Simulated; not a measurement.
CaC₂: what symmetry allows forces and stress to be

```xyz
6
Lattice="1.8029 -4.1170 0.0000 1.8624 4.1425 0.0000 0.0000 0.0000 4.6172" Properties=species:S:1:pos:R:3 pbc="T T T"
Ca    1.8047   -2.8300    1.1543
Ca    1.8607    2.8555    3.4629
C     1.8343   -0.4997    1.7970
C     1.8311    0.5252    2.8203
C     1.8343   -0.4997    0.5116
C     1.8311    0.5252    4.1056
```

These are results of DFT PBE, scalar-relativistic, plane waves, PAW, not measurements.

Cutoff 420 eV; k points 10×10×8 on the computed 6-atom cell (Γ-centred); Gaussian smearing, width 0.10 eV; no spin polarisation.

This distorted cell has space group P2_1/m, with 4 operations.

Task: Without a calculation: in which directions can each atom feel a force?

Result: A force must be left unchanged by every operation that keeps its atom in place, so it lies in the space that those operations leave fixed. Atoms that the group maps onto each other feel forces of one size.
```json
{"atom": "Ca1", "site symmetry": "m", "operations at the site": "2", "equivalent to atom": "1", "allowed force (Cartesian)": "in the plane normal to (0.00, 0.00, 1.00)"}
{"atom": "Ca2", "site symmetry": "m", "operations at the site": "2", "equivalent to atom": "1", "allowed force (Cartesian)": "in the plane normal to (0.00, 0.00, 1.00)"}
{"atom": "C3", "site symmetry": "1", "operations at the site": "1", "equivalent to atom": "3", "allowed force (Cartesian)": "any direction"}
{"atom": "C4", "site symmetry": "1", "operations at the site": "1", "equivalent to atom": "3", "allowed force (Cartesian)": "any direction"}
{"atom": "C5", "site symmetry": "1", "operations at the site": "1", "equivalent to atom": "3", "allowed force (Cartesian)": "any direction"}
{"atom": "C6", "site symmetry": "1", "operations at the site": "1", "equivalent to atom": "3", "allowed force (Cartesian)": "any direction"}
```

That leaves 5 independent force components of 18. A relaxation in this cell that keeps the symmetry moves the atoms in these directions alone.

Task: And the stress tensor?

Result: It must be invariant under the point group, which leaves 4 independent components: yz, xz vanish.

Task: Do the computed values obey this?

Result: Yes. Forces (eV/Å):
```
Ca1  0.017 -1.352  0.000
Ca2 -0.017  1.352  0.000
C3  -0.014  0.025  5.093
C4   0.014 -0.025 -5.093
C5  -0.014  0.025 -5.093
C6   0.014 -0.025  5.093
```

Stress (GPa, compression positive, xx yy zz yz xz xy): 5.75 18.12 41.51 0.00 0.00 -0.56. The program imposes the same operations on density, forces and stress, so this confirms the analysis and is no independent test of the calculation.

Time and hardware: the PBE single point behind this (6 atoms in its input) took 53 s (wall time) on one thread (processor not recorded). The program was a development build.
